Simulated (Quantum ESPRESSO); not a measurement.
A run of Quantum ESPRESSO 7.5:

pw.in

```
&CONTROL
  calculation = 'scf'
  prefix = 'pwscf'
  outdir = './tmp'
  pseudo_dir = './pseudo'
  tprnfor = .true.
  tstress = .true.
  disk_io = 'low'
/
&SYSTEM
  ibrav = 0
  nat = 2
  ntyp = 2
  ecutwfc = 66
  nbnd = 20
  occupations = 'smearing'
  smearing = 'fd'
  degauss = 0.00367493
/
&ELECTRONS
  conv_thr = 4d-10
  electron_maxstep = 120
  mixing_beta = 0.5
/
ATOMIC_SPECIES
Hg   200.5920 Hg.upf
S     32.0600 S.upf
CELL_PARAMETERS angstrom
   0.0000000000    2.9258500000    2.9258500000
   2.9258500000    0.0000000000    2.9258500000
   2.9258500000    2.9258500000    0.0000000000
ATOMIC_POSITIONS angstrom
Hg     0.0000000000    0.0000000000    0.0000000000
S      4.3887750000    4.3887750000    4.3887750000
K_POINTS automatic
8 8 8 0 0 0
```

File pp_density.in:

```
&INPUTPP
  prefix = 'pwscf'
  outdir = './tmp'
  filplot = 'density.dat'
  plot_num = 0
/
&PLOT
  nfile = 1
  filepp(1) = 'density.dat'
  iflag = 3
  output_format = 6
  fileout = 'density.cube'
/
```

Contents of pp_potential.in:

```
&INPUTPP
  prefix = 'pwscf'
  outdir = './tmp'
  filplot = 'potential.dat'
  plot_num = 11
/
&PLOT
  nfile = 1
  filepp(1) = 'potential.dat'
  iflag = 3
  output_format = 6
  fileout = 'potential.cube'
/
```

File pp_elf.in:

```
&INPUTPP
  prefix = 'pwscf'
  outdir = './tmp'
  filplot = 'elf.dat'
  plot_num = 8
/
&PLOT
  nfile = 1
  filepp(1) = 'elf.dat'
  iflag = 3
  output_format = 6
  fileout = 'elf.cube'
/
```

Contents of bands.in:

```
&CONTROL
  calculation = 'bands'
  prefix = 'pwscf'
  outdir = './tmp'
  pseudo_dir = './pseudo'
  disk_io = 'low'
  verbosity = 'high'
/
&SYSTEM
  ibrav = 0
  nat = 2
  ntyp = 2
  ecutwfc = 66
  nbnd = 20
  occupations = 'smearing'
  smearing = 'fd'
  degauss = 0.00367493
/
&ELECTRONS
  conv_thr = 1d-08
  electron_maxstep = 120
  mixing_beta = 0.5
  diago_full_acc = .true.
/
ATOMIC_SPECIES
Hg   200.5920 Hg.upf
S     32.0600 S.upf
CELL_PARAMETERS angstrom
   0.0000000000    2.9258500000    2.9258500000
   2.9258500000    0.0000000000    2.9258500000
   2.9258500000    2.9258500000    0.0000000000
ATOMIC_POSITIONS angstrom
Hg     0.0000000000    0.0000000000    0.0000000000
S      4.3887750000    4.3887750000    4.3887750000
K_POINTS crystal
60
 0.0000000000  0.0000000000  0.0000000000 1
 0.0625000000  0.0000000000  0.0625000000 1
 0.1250000000  0.0000000000  0.1250000000 1
 0.1875000000  0.0000000000  0.1875000000 1
 0.2500000000  0.0000000000  0.2500000000 1
 0.3125000000  0.0000000000  0.3125000000 1
 0.3750000000  0.0000000000  0.3750000000 1
 0.4375000000  0.0000000000  0.4375000000 1
 0.5000000000  0.0000000000  0.5000000000 1
 0.5000000000  0.0625000000  0.5625000000 1
 0.5000000000  0.1250000000  0.6250000000 1
 0.5000000000  0.1875000000  0.6875000000 1
 0.5000000000  0.2500000000  0.7500000000 1
 0.4375000000  0.3125000000  0.7500000000 1
 0.3750000000  0.3750000000  0.7500000000 1
 0.3375000000  0.3375000000  0.6750000000 1
 0.3000000000  0.3000000000  0.6000000000 1
 0.2625000000  0.2625000000  0.5250000000 1
 0.2250000000  0.2250000000  0.4500000000 1
 0.1875000000  0.1875000000  0.3750000000 1
 0.1500000000  0.1500000000  0.3000000000 1
 0.1125000000  0.1125000000  0.2250000000 1
 0.0750000000  0.0750000000  0.1500000000 1
 0.0375000000  0.0375000000  0.0750000000 1
 0.0000000000  0.0000000000  0.0000000000 1
 0.0625000000  0.0625000000  0.0625000000 1
 0.1250000000  0.1250000000  0.1250000000 1
 0.1875000000  0.1875000000  0.1875000000 1
 0.2500000000  0.2500000000  0.2500000000 1
 0.3125000000  0.3125000000  0.3125000000 1
 0.3750000000  0.3750000000  0.3750000000 1
 0.4375000000  0.4375000000  0.4375000000 1
 0.5000000000  0.5000000000  0.5000000000 1
 0.5250000000  0.4500000000  0.5250000000 1
 0.5500000000  0.4000000000  0.5500000000 1
 0.5750000000  0.3500000000  0.5750000000 1
 0.6000000000  0.3000000000  0.6000000000 1
 0.6250000000  0.2500000000  0.6250000000 1
 0.5833333333  0.2500000000  0.6666666667 1
 0.5416666667  0.2500000000  0.7083333333 1
 0.5000000000  0.2500000000  0.7500000000 1
 0.5000000000  0.2857142857  0.7142857143 1
 0.5000000000  0.3214285714  0.6785714286 1
 0.5000000000  0.3571428571  0.6428571429 1
 0.5000000000  0.3928571429  0.6071428571 1
 0.5000000000  0.4285714286  0.5714285714 1
 0.5000000000  0.4642857143  0.5357142857 1
 0.5000000000  0.5000000000  0.5000000000 1
 0.4821428571  0.4821428571  0.5357142857 1
 0.4642857143  0.4642857143  0.5714285714 1
 0.4464285714  0.4464285714  0.6071428571 1
 0.4285714286  0.4285714286  0.6428571429 1
 0.4107142857  0.4107142857  0.6785714286 1
 0.3928571429  0.3928571429  0.7142857143 1
 0.3750000000  0.3750000000  0.7500000000 1
 0.6250000000  0.2500000000  0.6250000000 1
 0.5937500000  0.1875000000  0.5937500000 1
 0.5625000000  0.1250000000  0.5625000000 1
 0.5312500000  0.0625000000  0.5312500000 1
 0.5000000000  0.0000000000  0.5000000000 1
```

Potentials or basis: PseudoDojo 0.4.1 SR PBE standard.

Run with:

```bash
$ OMP_NUM_THREADS=1 pw.x -in pw.in > pw.out
$ OMP_NUM_THREADS=1 pp.x -in pp_density.in > pp_density.out
$ OMP_NUM_THREADS=1 pp.x -in pp_potential.in > pp_potential.out
$ OMP_NUM_THREADS=1 pp.x -in pp_elf.in > pp_elf.out
$ OMP_NUM_THREADS=1 pw.x -in bands.in > bands.out
```

Hardware: 1 thread of Arm Neoverse V1 (shared host).

**Question.** Estimate the wall time of this run.

**Answer.** Run time: 84 s on 1 thread of Arm Neoverse V1, with other jobs on the host, peak memory 0.09 GiB. Counts: scf iterations 8, k pools 1, bands 20, k points 29, g dense 24357.
